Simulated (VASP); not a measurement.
# PrP (Fm-3m) in VASP: reference runs

How does PrP come out in PBE? The cell is run as given.

Everything below comes from runs of VASP 6.6.1. Logs are shortened: lines on timing, memory, paths and dates and some standing lists are left out, and cuts for length are marked.

### 1 The crystal as given

Symmetry: Fm-3m, No. 225, cubic system. Conventional cell: a = 5.880 Å, b = 5.880 Å, c = 5.880 Å, α = 90.00°, β = 90.00°, γ = 90.00°. Pr (site symmetry m-3m) is surrounded by 6 P at 2.94 Å. P (site symmetry m-3m) is surrounded by 6 Pr at 2.94 Å.

### 2 Single point, PBE, collinear spin, ferromagnetic start

INCAR reads:

```
PREC = Accurate ; ENCUT = 520
EDIFF = 1E-7 ; ISMEAR = -1
SIGMA = 0.05 ; LREAL = False
LASPH = True ; NELM = 100
ALGO = Normal ; ISIF = 2
LWAVE = False ; LCHARG = False
ISPIN = 2 ; MAGMOM = 2 0
LORBIT = 11 ; LMAXMIX = 6
GGA = PE ; NBANDS = 20
```

KPOINTS reads:

```
Automatic mesh
0
Gamma
  8 8 8
```

POSCAR reads:

```
PrP
1.0
    0.0000000000      2.9400000000      2.9400000000
    2.9400000000      0.0000000000      2.9400000000
    2.9400000000      2.9400000000      0.0000000000
Pr P
1 1
Direct
    0.5000000000      0.5000000000      0.5000000000
    0.0000000000      0.0000000000      0.0000000000
```

Potentials or basis: VASP PAW PBE potentials, release 64 (Pr, P).

The run is started by

```console
> cat potpaw_PBE.64/Pr/POTCAR potpaw_PBE.64/P/POTCAR > POTCAR
> mpirun -np 1 vasp_std > vasp.out
```

OUTCAR:

```text
PREC = Accurate
   ENCUT = 520
   EDIFF = 1E-7
   ISMEAR = -1
   LREAL = False
   LASPH = True
   NELM = 100
   ISIF = 2
   ISPIN = 2
   LORBIT = 11
   GGA = PE

 ion  position               nearest neighbor table
   1  0.500  0.500  0.500-   2 2.94   2 2.94   2 2.94   2 2.94   2 2.94   2 2.94
   2  0.000  0.000  0.000-   1 2.94   1 2.94   1 2.94   1 2.94   1 2.94   1 2.94

  LATTYP: Found a face centered cubic cell.
 ALAT       =     5.8800000000

  Lattice vectors:

 A1 = (   0.0000000000,   2.9400000000,   2.9400000000)
 A2 = (   2.9400000000,   0.0000000000,   2.9400000000)
 A3 = (   2.9400000000,   2.9400000000,   0.0000000000)

Analysis of symmetry for initial positions (statically):
=====================================================================
 Subroutine PRICEL returns:
 Original cell was already a primitive cell.

 Routine SETGRP: Setting up the symmetry group for a
 face centered cubic supercell.

 Subroutine GETGRP returns: Found 48 space group operations
 (whereof 48 operations were pure point group operations)
 out of a pool of 48 trial point group operations.

The static configuration has the point symmetry O_h .

Analysis of symmetry for dynamics (positions and initial velocities):
=====================================================================
 Subroutine PRICEL returns:
 Original cell was already a primitive cell.

 Routine SETGRP: Setting up the symmetry group for a
 face centered cubic supercell.

 Subroutine GETGRP returns: Found 48 space group operations
 (whereof 48 operations were pure point group operations)
 out of a pool of 48 trial point group operations.

The dynamic configuration has the point symmetry O_h .

Analysis of structural, dynamic, and magnetic symmetry:
=====================================================================
 Subroutine PRICEL returns:
 Original cell was already a primitive cell.

 Routine SETGRP: Setting up the symmetry group for a
 face centered cubic supercell.

 Subroutine GETGRP returns: Found 48 space group operations
 (whereof 48 operations were pure point group operations)
 out of a pool of 48 trial point group operations.

The overall configuration has the point symmetry O_h .

 Subroutine INISYM returns: Found 48 space group operations
 (whereof 48 operations are pure point group operations),
 and found     1 'primitive' translations

----------------------------------------------------------------------------------------

                                     Primitive cell

  volume of cell :      50.8244

  direct lattice vectors                    reciprocal lattice vectors
     0.000000000  2.940000000  2.940000000    -0.170068027  0.170068027  0.170068027
     2.940000000  0.000000000  2.940000000     0.170068027 -0.170068027  0.170068027
     2.940000000  2.940000000  0.000000000     0.170068027  0.170068027 -0.170068027

  length of vectors
     4.157787873  4.157787873  4.157787873     0.294566464  0.294566464  0.294566464

  position of ions in fractional coordinates (direct lattice)
     0.500000000  0.500000000  0.500000000
     0.000000000  0.000000000  0.000000000

  ion indices of the primitive-cell ions
   primitive index   ion index
                 1           1
                 2           2

----------------------------------------------------------------------------------------

 KPOINTS: Automatic mesh

Automatic generation of k-mesh.
 Grid dimensions read from file:
 generate k-points for:    8    8    8

 Generating k-lattice:

  Cartesian coordinates                     Fractional coordinates (reciprocal lattice)
    -0.021258503  0.021258503  0.021258503     0.125000000  0.000000000  0.000000000
     0.021258503 -0.021258503  0.021258503     0.000000000  0.125000000  0.000000000
     0.021258503  0.021258503 -0.021258503     0.000000000  0.000000000  0.125000000

  Length of vectors
     0.036820808  0.036820808  0.036820808

  Shift w.r.t. Gamma in fractional coordinates (k-lattice)
     0.000000000  0.000000000  0.000000000

 Subroutine IBZKPT returns following result:
 ===========================================

 Found     29 irreducible k-points:

 Following reciprocal coordinates:
            Coordinates               Weight
  0.000000  0.000000  0.000000      1.000000
  0.125000  0.000000  0.000000      8.000000
  0.250000  0.000000  0.000000      8.000000
  0.375000  0.000000  0.000000      8.000000
  0.500000  0.000000  0.000000      4.000000
  0.125000  0.125000  0.000000      6.000000
[... 16 lines left out ...]
  0.500000  0.250000  0.125000     48.000000
 -0.375000  0.250000  0.125000     24.000000
 [... further k-points ...]
   k-points           NKPTS =     29   k-points in BZ     NKDIM =     29   number of bands    NBANDS=     20
   number of dos      NEDOS =    301   number of ions     NIONS =      2
   total plane-waves  NPLWV =  32768
   dimension x,y,z NGX =    32 NGY =   32 NGZ =   32
   dimension x,y,z NGXF=    64 NGYF=   64 NGZF=   64
   ions per type =               1   1
   NGX,Y,Z   is equivalent  to a cutoff of  12.79, 12.79, 12.79 a.u.
   NGXF,Y,Z  is equivalent  to a cutoff of  25.59, 25.59, 25.59 a.u.
 SYSTEM =  unknown system
   PREC   = accura    normal or accurate (medium, high low for compatibility)
   ISTART =      0    job   : 0-new  1-cont  2-samecut
   ICHARG =      2    charge: 1-file 2-atom 10-const
   ISPIN  =      2    spin polarized calculation?
   LNONCOLLINEAR =      F non collinear calculations
   LSORBIT =      F    spin-orbit coupling
   LASPH  =      T    aspherical Exc in radial PAW
   ENCUT  =  520.0 eV  38.22 Ry    6.18 a.u.   7.73  7.73  7.73*2*pi/ulx,y,z
   NELM   =    100;   NELMIN=  2; NELMDL= -5     # of ELM steps
   EDIFF  = 0.1E-06   stopping-criterion for ELM
   LREAL  =      F    real-space projection
   EDIFFG = 0.1E-05   stopping-criterion for IOM
   NSW    =      0    number of steps for IOM
   IBRION =     -1    ionic relax: 0-MD 1-quasi-New 2-CG
   NFREE  =      0    steps in history (QN), initial steepest desc. (CG)
   ISIF   =      2    stress and relaxation
   ISYM   =      2    0-nonsym 1-usesym 2-fastsym
   POTIM  = 0.5000    time-step for ionic-motion
   TEBEG  =    0.0;   TEEND  =   0.0 temperature during run
   PSTRESS=    0.0 pullay stress
   NELECT =      18.0000    total number of electrons
   NUPDOWN=      -1.0000    fix difference up-down
   EMIN   =  10.00;   EMAX   =-10.00  energy-range for DOS
   EFERMI =   0.00;   METHOD = LEGACY
   ISMEAR =    -1;   SIGMA  =   0.05  broadening in eV -4-tet -1-fermi 0-gaus
   EFERMI_NEDOS =   21; number of points for ismear=-14 and -15
   IALGO  =     38    algorithm
   IMIX   =      4    mixing-type and parameters
     AMIX     =   0.40;   BMIX     =  1.00
     AMIX_MAG =   1.60;   BMIX_MAG =  1.00
  volume/ion in A,a.u.               =      25.41       171.49
  Fermi-wavevector in a.u.,A,eV,Ry     =   1.158266  2.188806 18.253308  1.341580
  Thomas-Fermi vector in A             =   2.294870
   LORBIT       =     11    0 simple, 1 ext, 2 COOP (PROOUT), +10 PAW based schemes
   GGA     = PE    functional components
   LHFCALC =     F    Hartree Fock is set to
   AEXX    =    0.0000 exact exchange contribution
   IVDW    =     0    specifies the selected vdW correction
   LEPSILON=     F    determine dielectric tensor
   LRPA    =     F    only Hartree local field effects (RPA)
 spin polarized calculation
  energy-cutoff  :      520.00
  volume of cell :       50.82
 maximum number of plane-waves:      1384
   NGX = 15   NGY = 15   NGZ = 15

 number of electron      18.0000000 magnetization      -0.0101790

 number of electron      18.0000001 magnetization       0.0610134

 Free energy of the ion-electron system (eV)
  ---------------------------------------------------
  ext. energy  EPLUGINS =         0.00000000
  ---------------------------------------------------
  free energy    TOTEN  =       -13.47969131 eV

  energy without entropy =      -13.38152736  energy(sigma->0) =      -13.43060934

 E-fermi :   5.9800     XC(G=0): -10.1416

 val. band max:        5.9769033422   @ k =   0.3750   0.0000   0.0000
 cond. band min:       5.9805632888   @ k =  -0.2500   0.2500   0.0000
 fundamental gap:      0.0036599466
 Fermi energy:         5.9799557811

 spin component 1

 k-point     1 :       0.0000    0.0000    0.0000
  band No.  band energies     occupation
      1     -29.5722      1.00000
      2     -11.4135      1.00000
      3     -11.4135      1.00000
      4     -11.4135      1.00000
      5      -4.0016      1.00000
      6       5.1142      1.00000
[... 12 lines left out ...]
     19       8.0745      0.00000
     20       8.0745      0.00000
[... 507 lines left out ...]
 k-point    24 :      -0.3750    0.2500    0.1250
  band No.  band energies     occupation
      1     -29.5281      1.00000
      2     -11.8975      1.00000
      3     -11.5935      1.00000
      4     -11.5077      1.00000
      5      -2.7721      1.00000
      6       2.8374      1.00000
[... 12 lines left out ...]
     19      11.9700      0.00000
     20      12.4427      0.00000

 [... further k-points ...]

 spin component 2

 k-point     1 :       0.0000    0.0000    0.0000
  band No.  band energies     occupation
      1     -29.5370      1.00000
      2     -11.3834      1.00000
      3     -11.3834      1.00000
      4     -11.3834      1.00000
      5      -4.0022      1.00000
      6       5.0237      1.00000
[... 12 lines left out ...]
     19       8.1621      0.00000
     20       8.1621      0.00000
[... 507 lines left out ...]
 k-point    24 :      -0.3750    0.2500    0.1250
  band No.  band energies     occupation
      1     -29.4928      1.00000
      2     -11.8676      1.00000
      3     -11.5635      1.00000
      4     -11.4774      1.00000
      5      -2.7769      1.00000
      6       2.8462      1.00000
[... 12 lines left out ...]
     19      12.0187      0.00000
     20      12.4966      0.00000

 [... further k-points ...]

------------------------ aborting loop because EDIFF is reached ----------------------------------------

  FORCE on cell =-STRESS in cart. coord.  units (eV):
  Direction    XX          YY          ZZ          XY          YZ          ZX
  --------------------------------------------------------------------------------------
  -------------------------------------------------------------------------------------
  Total       -0.9175399     -0.9175399     -0.9175399     -0.0000000      0.0000000      0.0000000
  in kB      -28.9243451    -28.9243451    -28.9243451     -0.0000000      0.0000000      0.0000000
  external PRESSURE =     -28.9243451 kB  Pullay stress =       0.0000000 kB

 VOLUME and BASIS-vectors are now :
 -----------------------------------------------------------------------------
  energy-cutoff  :      520.00
  volume of cell :       50.82
      direct lattice vectors                 reciprocal lattice vectors
     0.000000000  2.940000000  2.940000000    -0.170068027  0.170068027  0.170068027
     2.940000000  0.000000000  2.940000000     0.170068027 -0.170068027  0.170068027
     2.940000000  2.940000000  0.000000000     0.170068027  0.170068027 -0.170068027

 POSITION                                       TOTAL-FORCE (eV/Angst)
 -----------------------------------------------------------------------------------
      2.94000      2.94000      2.94000        -0.000000     -0.000000     -0.000000
      0.00000      0.00000      0.00000         0.000000      0.000000      0.000000
 -----------------------------------------------------------------------------------
    total drift:                                0.000000     -0.000000      0.000000

  FREE ENERGIE OF THE ION-ELECTRON SYSTEM (eV)
  ---------------------------------------------------
  free  energy   TOTEN  =       -13.4796913127 eV

  energy  without entropy=      -13.3815273636  energy(sigma->0) =      -13.43060934

 total charge

# of ion       s       p       d       f       tot
--------------------------------------------------
    1        1.949   5.356   0.530   2.020   9.854
    2        1.040   1.500   0.000   0.000   2.539
--------------------------------------------------
tot          2.988   6.856   0.530   2.020  12.394

 magnetization (x)

# of ion       s       p       d       f       tot
--------------------------------------------------
    1        0.000   0.000   0.009   0.039   0.049
    2       -0.001  -0.006   0.000   0.000  -0.007
--------------------------------------------------
tot         -0.001  -0.006   0.009   0.039   0.042
```

Wall time 6 min (1 thread of Intel Xeon Platinum 8488C (Sapphire Rapids), shared host); peak memory 0.24 GiB.

Results:

```
Free energy                                           : -13.4797 eV
Pressure                                              : -2.9 GPa
Band gap on the k mesh                                : none (metal or under the smearing width)
Net moment                                            : 0.06 μB per cell
Site moments                                          : Pr +0.05; P -0.01 μB
Valence electrons inside the program's atomic spheres : Pr 9.85; P 2.54
```

Caveat: the magnetic or orbital state may not be the lowest; spin-orbit coupling is left out, which moves the levels of the heavy elements; without U or exact exchange the f levels are misplaced, which can shift volumes.
